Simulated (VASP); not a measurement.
BP: single point with PBE

The system is BP.

```xyz
2
Lattice="0.1341 2.0075 1.9086 2.7605 -0.4429 2.4855 2.2123 2.0362 0.1054" Properties=species:S:1:pos:R:3 pbc="T T T"
B     2.3469    4.0296    2.0108
P     3.8297    2.7148    3.3777
```

The cell isn't the ideal one: cell sheared at random, sigma 0.1, atoms nudged by 0.01 Å.

* Program: VASP 6.6.1
* Task: single point
* Functional: PBE
* Potentials or basis: VASP PAW PBE potentials, release 64 (B, P)
* Cutoff: 520 eV
* k mesh: 12 × 8 × 11
* Occupations: fermi-dirac, width 0.05 eV
* Spin: no spin polarisation

```
Pressure               : 27.7 GPa
Largest force          : 1.442 eV/Å
Band gap on the k mesh : none (metal or under the smearing width)
```

Forces in eV/Å, atoms in the order of the input:
```
B    0.192 -1.405 -0.260
P   -0.192  1.405  0.260
```

Stress tensor (GPa, compression positive):
```
 19.47  13.60 -46.00
 13.60  25.14  27.34
-46.00  27.34  38.37
```

Levels at points of the mesh, in eV from the Fermi level:
| k point | band 1 | band 2 | band 3 | band 4 | band 5 | band 6 | band 7 | band 8 | band 9 |
| --- | --- | --- | --- | --- | --- | --- | --- | --- | --- |
| (0.00, 0.00, 0.00) | -16.48 | -2.62 | -2.03 | 0.14 | 1.54 | 4.78 | 6.51 | 10.49 | 12.19 |
| (0.50, 0.00, 0.00) | -11.00 | -9.67 | -3.48 | -1.74 | 1.88 | 2.38 | 5.62 | 7.60 | 9.63 |
| (0.00, 0.50, 0.00) | -15.26 | -9.37 | -0.37 | 1.11 | 5.35 | 6.22 | 8.37 | 9.77 | 13.25 |
| (0.50, 0.50, 0.00) | -10.28 | -9.03 | -4.46 | -4.09 | -0.23 | 1.76 | 8.30 | 9.39 | 14.57 |

Run time: 38 s on 1 thread of Intel(R) Xeon(R) 6975P-C (Granite Rapids) (shared host), peak memory 0.24 GiB.

Caveat: so large a pressure means that the cell lies far from this level's equilibrium, or that cutoff or potentials fall short; forces of over 1 eV/Å show positions far from the minimum, so gaps and moduli don't describe the material at rest.
